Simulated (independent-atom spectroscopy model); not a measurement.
## X-ray fluorescence of KH₄O₂F

Material: KH₄O₂F, density 1.647 g/cm³ (from a DFT-relaxed cell). Simulated primary fluorescence of a thick homogeneous sample (Sherman equation, xraylib cascade cross sections); no secondary enhancement or detector response. Only a fixed set of main lines is modelled (Kα, Kβ; from Sc Lℓ, Lη, Lα, Lβ1-4,6,15, Lγ1-3; from Gd Mα and Mβ, which are rough), and Siegbahn partners within 80 eV are merged at their weighted mean. Lines under 1 keV or 0.3 % are left out.

Input settings:

```yaml
task: "xrf"
elements: ["K", "H", "O", "F"]
counts: [1, 4, 2, 1]
density: 1.647   # g/cm^3
photon_energy: 40.0   # keV
incidence_angle: 45   # deg
take_off_angle: 45   # deg
```

Conditions: 40 keV photons, incidence 45°, take-off 45° from the surface.

```csv
energy (keV),assignment,relative intensity,depth (μm)
3.313,"K Kα1,2",100.0,25
3.590,"K Kβ1,3",14.5,32
```

The depth is the 1/e sampling depth of each line in this geometry.

No peak is listed for H, O, F: its lines are not excited, lie outside the range or fall under the cut.
